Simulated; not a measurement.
# CdTe: the effect of functional

CdTe:

```xyz
4
Lattice="4.6022 0.0000 0.0000 -2.3011 3.9856 0.0000 0.0000 0.0000 7.5514" Properties=species:S:1:pos:R:3 pbc="T T T"
Te    2.3011    1.3285    6.6047
Te    0.0000    2.6571    2.8290
Cd    2.3011    1.3285    3.7785
Cd    0.0000    2.6571    0.0028
```

Measurements of this composition are mostly on another form, of space group No. 216.

The cell isn't the ideal one: volume scaled by 0.98.

Alike in all runs:

```yaml
Program: an electronic-structure code
Task: single point
Potentials_or_basis: all-electron LAPW, scalar-relativistic
Basis_error_allowed: 0.002 eV/atom
k_mesh: 7 × 7 × 4
Occupations: fermi-dirac, width 0.05 eV
Spin: no spin polarisation
```

```tsv
functional	cutoff	gap on the mesh (eV)	pressure (GPa)
LDA	231 eV (chosen from the basis error)	0.49	-2.0
PBEsol	231 eV (chosen from the basis error)	?	?
r2SCAN	230 eV (chosen from the basis error)	1.28	0.8
```

**Question.** What does the run with functional PBEsol give?

**Answer.** gap on the mesh 0.65 eV; pressure -0.5 GPa.

Caveats: spin-orbit coupling is left out, which moves the levels of the heavy elements.

Wall time of the runs with 4 atoms in the input: LDA single point, 33 s; PBEsol single point, 34 s; r2SCAN single point, 37 s. They ran on 2 threads of Arm Neoverse V1. Each time covers all that its run computed. The hosts were shared, and the program was a development build.
